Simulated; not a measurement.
## Ge: equation of state with rPW86-PBE+rVV10

Ge:

```
Ge
1.0
     0.00000    2.82891    2.82891
     2.82891    0.00000    2.82891
     2.82891    2.82891    0.00000
Ge
2
Direct
  0.75000 0.75000 0.75000
  0.50000 0.50000 0.50000
```

```
Program             : unnamed code
Task                : equation of state
Functional          : rPW86-PBE
Dispersion          : rVV10
Potentials or basis : built-in PAW
Cutoff              : 420 eV
Density cutoff      : 2100 eV
k mesh              : 8 × 8 × 8
Occupations         : fermi-dirac, width 0.05 eV
Spin                : no spin polarisation
```

```json
{
 "Equilibrium volume": "24.43 Å³/atom (rough: see the caveat)",
 "Bulk modulus": "56 GPa (rough)"
}
```

Energy against volume, from the lowest point:
| volume (Å³/atom) | energy (meV/atom) |
| --- | --- |
| 21.281 | 90.07 |
| 21.733 | 63.15 |
| 22.186 | 41.71 |
| 22.639 | 25.08 |
| 23.092 | 12.86 |
| 23.545 | 4.65 |
| 23.997 | 0.00 |

All runs of the series together: 7.8 s on 2 threads of AMD EPYC 7B13 (Zen 3), on a shared host.

Caveat: the potentials were made for another functional, which shifts forces and pressure; the minimum lies near or beyond the end of the volumes run.
